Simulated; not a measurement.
Crystal: MnPd.

```xyz
2
Lattice="2.8770 0.0000 0.0000 0.0000 2.8770 0.0000 0.0000 0.0000 3.5850" Properties=species:S:1:pos:R:3 pbc="T T T"
Pd    1.4385    1.4385    1.7925
Mn    0.0000    0.0000    0.0000
```

```yaml
Program: an electronic-structure code
Task: relaxation of cell and atoms
Functional: BLYP
Dispersion: D3(BJ)
Potentials_or_basis: built-in PAW
Cutoff: "420 eV (not typed: the program's choice for these potentials)"
k_mesh: 9 × 9 × 8
Occupations: fermi-dirac, width 0.05 eV
Spin: collinear spin, ferromagnetic start
Starting_moments: "[0.0, 4.0] μB"
```

At the start: volume 14.84 Å³/atom.

Problem. Where does the relaxation end?

Solution. It ends after 5 steps and the volume is 14.71 Å³/atom (-0.8 %); space group P4/mmm (No. 123, to 0.05 Å); moment 4.40 μB per cell.

The path:
```csv
step,energy change (eV),largest force (eV/Å),volume (Å³)
1,0.0000,0.0000,29.67
2,-0.0210,0.0000,29.28
3,-0.0268,0.0000,29.46
4,-0.0268,0.0000,29.43
5,-0.0267,0.0000,29.43
```

Final structure:
```
CELL_PARAMETERS angstrom
2.95481 0.00000 0.00000
0.00000 2.95481 0.00000
0.00000 0.00000 3.37077
ATOMIC_POSITIONS crystal
Pd 0.50000 0.50000 0.50000
Mn 0.00000 0.00000 0.00000
```

Caveat: the plane-wave basis is chosen anew once the cell has moved, so the energies of steps on either side of that aren't comparable; pairwise dispersion overbinds metals, which lowers pressure and volume; the PAW data sets come from PBE, with cores solved anew for the run's functional, which leaves a small shift of forces and pressure.

A run of the BLYP+D3(BJ) cell relaxation behind this (2 atoms in its input) took 9.2 s on 2 threads of Intel Xeon 6975P-C (Granite Rapids), with a peak memory of 0.44 GiB. Command: `dft run input.yaml --threads 2 --pin off --max-ram 5632MiB --backend cpu --events-out ev --progress --plain --runs-dir out`. The host was shared with other jobs. The program was a development build.
